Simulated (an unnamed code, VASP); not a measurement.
# HgS in VASP and in the unnamed code

Contents of INCAR:

```
SYSTEM = HgS
PREC     = Accurate       ! precision mode
ENCUT    = 520            ! plane-wave cutoff, eV
EDIFF    = 1E-7           ! SCF threshold, eV
ISMEAR   = 0              ! smearing method
SIGMA    = 0.012          ! smearing width, eV
LREAL    = .FALSE.        ! projectors in reciprocal space
LASPH    = .TRUE.         ! aspherical terms in the spheres
NELM     = 80             ! most SCF steps
ALGO     = Fast           ! electronic algorithm
ISIF     = 2              ! what is computed and relaxed
LWAVE    = .FALSE.        ! write WAVECAR
LCHARG   = .FALSE.        ! write CHGCAR
GGA      = PE             ! functional
NBANDS   = 16             ! bands
```

The input KPOINTS:

```
Automatic mesh
0
G
  8 8 8
  0 0 0
```

Contents of POSCAR:

```
HgS
1.0
    0.0000000000      2.9258500000      2.9258500000
    2.9258500000      0.0000000000      2.9258500000
    2.9258500000      2.9258500000      0.0000000000
Hg S
1 1
Direct
    0.0000000000      0.0000000000      0.0000000000
    0.7500000000      0.7500000000      0.7500000000
```

Contents of input.yaml:

```yaml
crystal:
  lattice:
    - [0.0, 2.92585, 2.92585]
    - [2.92585, 0.0, 2.92585]
    - [2.92585, 2.92585, 0.0]
  atoms:
    - { symbol: Hg, position: [0.0, 0.0, 0.0] }
    - { symbol: S, position: [0.75, 0.75, 0.75] }
hamiltonian:
  xc: pbe
  pseudopotentials: { kind: paw }
kpoints:
  mp_grid: { grid: [8, 8, 8] }
scf:
  occupations: { method: gaussian, width: 0.012 }
output:
  forces: true
  stress: true
  eigenvalues: true
```

Measurements of this composition are mostly on another form, of space group No. 152.

Alike in both runs: task single point; functional PBE; k mesh 8 × 8 × 8; occupations gaussian, width 0.012 eV; no spin polarisation.

```csv
,VASP,unnamed code
version,VASP 6.6.1,unnamed code
potentials or method,"VASP PAW PBE potentials, release 64 (Hg, S)",unnamed-code PAW
plane-wave cutoff (eV),520,420
valence electrons in the cell,18,26
```

The unnamed code gave:

| Item | Value |
| --- | --- |
| gap on the k mesh at the Fermi level (eV) | none |
| pressure (GPa) | 4.3 |

Problem. Which values does VASP return?

Solution. gap on the k mesh at the Fermi level (eV): none; pressure (GPa): 4.6.

A gap of «none» marks a metal or a gap that the smearing closes. The two sets of potentials don't hold the same shells in valence.

Spin-orbit coupling is left out, which matters for the levels of Hg.

How long it took:

|  | VASP | unnamed code |
| --- | --- | --- |
| wall time | not given | 2 s |
| run on | 1 core | 2 threads |
| processor | Intel Xeon Platinum 8488C (Sapphire Rapids) | Intel Xeon at 2.5 GHz (Skylake/Cascade Lake) |
| launch command | `mpirun -np 1 vasp_std > vasp.out` | `dft run input.yaml --threads 2 --pin off --max-ram 5632MiB --backend cpu --events-out ev --progress --plain --runs-dir out` |

Each run was timed once on a host shared with other jobs, which can slow it. A time includes anything else that the run computed. The unnamed code was a development build. These times show the scale of the cost.
